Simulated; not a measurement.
# InGa3N4: convergence and cost

An exercise on one series of results from a longer session: the logs are not shown, and one member is left open.

Program: an electronic-structure code. Level of theory: DFT PBE, scalar-relativistic, plane waves, PAW for the base; runs at other levels say so in their headings and inputs. These are calculated values, not measurements.

1 further run of the same task is left out (set aside as unsound or not needed). Runs told in other sessions of the task aren't counted.

**The starting structure**

The structure is trigonal, space group P3m1 (No. 156). The conventional cell has a = 3.306 Å, b = 3.306 Å, c = 10.825 Å, α = 90.00°, β = 90.00°, γ = 120.00°. Around In (site symmetry 3m) lie 4 N at 2.10 to 2.20 Å. Ga (site symmetry 3m) has 4 N at 1.94 to 2.01 Å in its first shell of neighbours. Ga (site symmetry 3m) is surrounded by 4 N at 1.97 to 2.01 Å. N (site symmetry 3m) has 1 Ga at 1.94 Å and 3 In at 2.10 Å in its first shell of neighbours. N (site symmetry 3m) has 4 Ga at 1.97 to 2.01 Å in its first shell of neighbours. N (site symmetry 3m) has 3 Ga at 2.01 Å and 1 In at 2.20 Å in its first shell of neighbours.

Structure file:

```cif
data_structure
_symmetry_space_group_name_H-M 'P3m1'
_symmetry_Int_Tables_number 156
_cell_length_a 3.3056
_cell_length_b 3.3056
_cell_length_c 10.8252
_cell_angle_alpha 90.000
_cell_angle_beta 90.000
_cell_angle_gamma 120.000
_cell_volume 102.44
loop_
_atom_site_label
_atom_site_type_symbol
_atom_site_symmetry_multiplicity
_atom_site_Wyckoff_symbol
_atom_site_fract_x
_atom_site_fract_y
_atom_site_fract_z
_atom_site_occupancy
In1 In 1 a 0.00000 0.00000 0.99853 1
Ga1 Ga 1 c 0.66667 0.33333 0.25949 1
Ga2 Ga 1 c 0.66667 0.33333 0.73801 1
Ga3 Ga 1 a 0.00000 0.00000 0.49822 1
N1 N 1 c 0.66667 0.33333 0.07996 1
N2 N 1 c 0.66667 0.33333 0.55597 1
N3 N 1 a 0.00000 0.00000 0.31644 1
N4 N 1 a 0.00000 0.00000 0.79518 1
```

Source of the structure: the Materials Project (structure only). It is taken as it stands there.

**The base run, which the others are set against**

input.yaml

```yaml
crystal:
  lattice:
    - [3.3056061984, 0.0, 0.0]
    - [-1.6528030992, 2.8627389427, 0.0]
    - [0.0, 0.0, 10.825164]
  atoms:
    - { symbol: In, position: [0.0, 0.0, 0.998534] }
    - { symbol: Ga, position: [0.66666667, 0.33333333, 0.259491] }
    - { symbol: Ga, position: [0.66666667, 0.33333333, 0.738009] }
    - { symbol: Ga, position: [0.0, 0.0, 0.498224] }
    - { symbol: "N", position: [0.66666667, 0.33333333, 0.079963] }
    - { symbol: "N", position: [0.66666667, 0.33333333, 0.555965] }
    - { symbol: "N", position: [0.0, 0.0, 0.316436] }
    - { symbol: "N", position: [0.0, 0.0, 0.795179] }
basis:
  ecutwfc: 420
kpoints:
  mp_grid: { grid: [12, 12, 4] }
hamiltonian:
  xc: pbe
scf:
  occupations: { method: gaussian, width: 0.02 }
output:
  forces: true
  stress: true
  eigenvalues: true
  populations: true
  write_density: true
  write_potential: true
  elf: true
  volumetric_format: npy
```

It was run beforehand and gave: -2310.6145 eV/atom at zero smearing, pressure -0.12 GPa, largest force 0.061 eV/Å, gap on the mesh 0.59 eV, in 7 SCF cycles and 42 s.

Set-up of the first run:

input.yaml

```yaml
crystal:
  lattice:
    - [3.3056061984, 0.0, 0.0]
    - [-1.6528030992, 2.8627389427, 0.0]
    - [0.0, 0.0, 10.825164]
  atoms:
    - { symbol: In, position: [0.0, 0.0, 0.998534] }
    - { symbol: Ga, position: [0.6666666667, 0.3333333333, 0.259491] }
    - { symbol: Ga, position: [0.6666666667, 0.3333333333, 0.738009] }
    - { symbol: Ga, position: [0.0, 0.0, 0.498224] }
    - { symbol: "N", position: [0.6666666667, 0.3333333333, 0.079963] }
    - { symbol: "N", position: [0.6666666667, 0.3333333333, 0.555965] }
    - { symbol: "N", position: [0.0, 0.0, 0.316436] }
    - { symbol: "N", position: [0.0, 0.0, 0.795179] }
basis:
  ecutwfc: 420
kpoints:
  mp_grid: { grid: [12, 12, 4] }
hamiltonian:
  xc: lda
scf:
  occupations: { method: gaussian, width: 0.02 }
output:
  forces: true
  stress: true
  eigenvalues: true
relax:
  adjacent_minimum: "off"
  f_tol: 0.01
  max_steps: 60
  cell: { stress_tol: 0.05 }
```

Launch:

```
$ dft run input.yaml --threads 2 --pin off --max-ram 5120MiB --backend cpu --events-out ev --progress --plain --runs-dir out
```

Among the steps run: Relaxation, functional: LDA; Relaxation, functional: PBEsol; Relaxation, functional: PBE; Relaxing with functional r2SCAN.

One table of the session follows, with a row left open; its other results are not shown here.

It belongs to the step «The sweep of the functional of a full relaxation side by side». 

| functional | a (Å) | c (Å) | volume (Å³/atom) | gap on the mesh (eV) |
| --- | --- | --- | --- | --- |
| LDA | 3.232 | 10.621 | 12.01 | 0.85 |
| PBEsol | 3.264 | 10.713 | 12.36 | 0.68 |
| PBE | 3.304 | 10.831 | 12.80 | 0.59 |
| r2SCAN | ? | ? | ? | ? |

Estimate the missing values for r2SCAN.

The run gave: a (Å): 3.267; c (Å): 10.718; volume (Å³/atom): 12.38; gap on the mesh (eV): 1.07. In the column «a (Å)» it lies between PBEsol (3.264) and PBE (3.304).

Wall times with 8 atoms in the input, where recorded: PBE single point, 34 s; PBE cell relaxation, 1.8 min; PBEsol cell relaxation, 3.5 min; LDA cell relaxation, 4 min; r2SCAN cell relaxation, 5.4 min. They ran on 2 threads of Intel Xeon at 2.5 GHz (Skylake/Cascade Lake). The times give a sense of scale, and aren't a controlled comparison. The hosts were shared, so the times are rough. The program was a development build.
